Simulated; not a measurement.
# ScAlCO, a database entry at a rescaled volume

```
CELL_PARAMETERS angstrom
1.62458 2.81386 0.00000
-1.62458 2.81386 0.00000
0.00000 -1.87591 10.00563
ATOMIC_POSITIONS crystal
Sc 0.00000 0.00000 0.00000
Sc 0.50000 0.50000 0.50000
Al 0.73919 0.73919 0.21757
Al 0.26081 0.26081 0.78243
O 0.19972 0.19972 0.59916
O 0.80028 0.80028 0.40084
C 0.61816 0.61816 0.85448
C 0.38184 0.38184 0.14552
```

Level: r2SCAN, no spin polarisation; 500 eV; 8×8×8 Γ-centred mesh; gaussian occupations (width 0.0311 eV); the program, fixed geometry.

Q: What does the stress say?

A: The pressure is 2.8 GPa (compression positive), so with the atoms held at these fractions the cell would first expand. The principal stresses 1.9, 3.2, 3.2 GPa differ, so its shape would change too.

Q: Which atom feels the largest force, and which way?

A: The largest is on O5 (and as large on other atoms): 0.09 eV/Å, components (0.00, 0.00, 0.09). It makes 0° with the line to a nearest neighbour, Al4 at 1.83 Å, pointing towards it.

Q: What is the band gap?

A: The gap is 0.59 eV, indirect (the least direct gap found is 1.44 eV). A semilocal functional usually gives too small a gap.

Q: Which orbitals make up the band edges?

A: Within 0.7 eV of the edges, the states project mainly on C p (82 %) below the gap and on Sc d (80 %) above it.

Origin: a database entry at a rescaled volume.

Run time: the run behind this (8 atoms in its input) took 31 s of wall time on one thread (processor not recorded). The program was a development build.
